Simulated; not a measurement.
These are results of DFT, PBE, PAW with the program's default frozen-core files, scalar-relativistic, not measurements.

Fixed geometries (conventional cell, sites, source; prototypes and MP cells may be hypothetical) and settings:

BaMg2Sb2: P-3m1, a = 4.77 Å, b = 4.77 Å, c = 8.10 Å, α = 90.00°, β = 90.00°, γ = 120.00°; Ba 1a (0.000 0.000 0.000), Mg 2d (0.333 0.667 0.625), Sb 2d (0.333 0.667 0.268); COD 7221202, reported; 8×8×4 k mesh, smearing 0.05 eV, no spin
Sb2Se3: P-3m1, a = 4.07 Å, b = 4.07 Å, c = 10.53 Å, α = 90.00°, β = 90.00°, γ = 120.00°; Sb 2d (0.333 0.667 0.180), Se 1a (0.000 0.000 0.000), Se 2d (0.333 0.667 0.673); La2O3 type, relaxed by us; 8×8×5 k mesh, smearing 0.03 eV, no spin
YbMg2Sb2: P-3m1, a = 4.65 Å, b = 4.65 Å, c = 7.54 Å, α = 90.00°, β = 90.00°, γ = 120.00°; Yb 1a (0.000 0.000 0.000), Mg 2d (0.667 0.333 0.632), Sb 2d (0.667 0.333 0.245); COD 7222677, reported; 9×9×5 k mesh, smearing 0.08 eV, no spin
AgSbTe2: P4/mmm, a = 4.29 Å, b = 4.29 Å, c = 6.07 Å, α = 90.00°, β = 90.00°, γ = 90.00°; Ag 1c (0.500 0.500 0.000), Sb 1b (0.000 0.000 0.500), Te 1a (0.000 0.000 0.000), Te 1d (0.500 0.500 0.500); COD 4111783, measured; 10×10×7 k mesh, smearing 0.05 eV, no spin
CaCd2Sb2: P-3m1, a = 4.65 Å, b = 4.65 Å, c = 7.60 Å, α = 90.00°, β = 90.00°, γ = 120.00°; Ca 1a (0.000 0.000 0.000), Cd 2d (0.333 0.667 0.630), Sb 2d (0.333 0.667 0.239); COD 7221360, reported; 9×9×5 k mesh, smearing 0.08 eV, no spin
EuMg2Sb2: P-3m1, a = 4.70 Å, b = 4.70 Å, c = 7.72 Å, α = 90.00°, β = 90.00°, γ = 120.00°; Eu 1a (0.000 0.000 0.000), Mg 2d (0.333 0.667 0.631), Sb 2d (0.667 0.333 0.747); COD 7222675, reported; 7×7×4 k mesh, smearing 0.05 eV, cell moment 7.0 μB from parallel starts
Mg3Sb2: P-3m1, a = 4.58 Å, b = 4.58 Å, c = 7.24 Å, α = 90.00°, β = 90.00°, γ = 120.00°; Mg 2d (0.333 0.667 0.630), Mg 1a (0.000 0.000 0.000), Sb 2d (0.333 0.667 0.235); COD 1539537, reported, may be off; 7×7×4 k mesh, smearing 0.08 eV, no spin

Where the f shell is localised, expect the real compound to differ from this run without U.

Semilocal functionals give too small gaps and can close them; gaps under 0.4 eV may also close off the mesh.

No spin–orbit coupling, which matters for the heavy atoms here.

The table gives the Bader charge on Sb.

```
        compound   charge      gap
BaMg2Sb2 (P-3m1)  -2.09 e  0.87 eV
  Sb2Se3 (P-3m1)        ?  0.41 eV
YbMg2Sb2 (P-3m1)  -2.15 e        –
AgSbTe2 (P4/mmm)        ?     none
CaCd2Sb2 (P-3m1)  -0.96 e  0.19 eV
EuMg2Sb2 (P-3m1)  -2.12 e     none
  Mg3Sb2 (P-3m1)  -2.24 e  0.29 eV
```

Task: Give the missing entry: row "AgSbTe2 (P4/mmm)", column "charge".

Result: +0.40 e.

Task: What belongs in the row "Sb2Se3 (P-3m1)", column "charge"?

Result: +0.93 e.

Timing: 7 timed runs behind this (inputs of 4 to 5 atoms) needed 22 to 57 s of wall time each (median 31 s), on 1 to 2 threads of Arm Neoverse V1 or Arm Neoverse V2 (where recorded). Launch command of the longest: `dft run input.yaml --threads 1 --pin off --max-ram 3072MiB --backend cpu --events-out ev --progress --plain --runs-dir out`. Some hosts were shared, and the program was a development build.
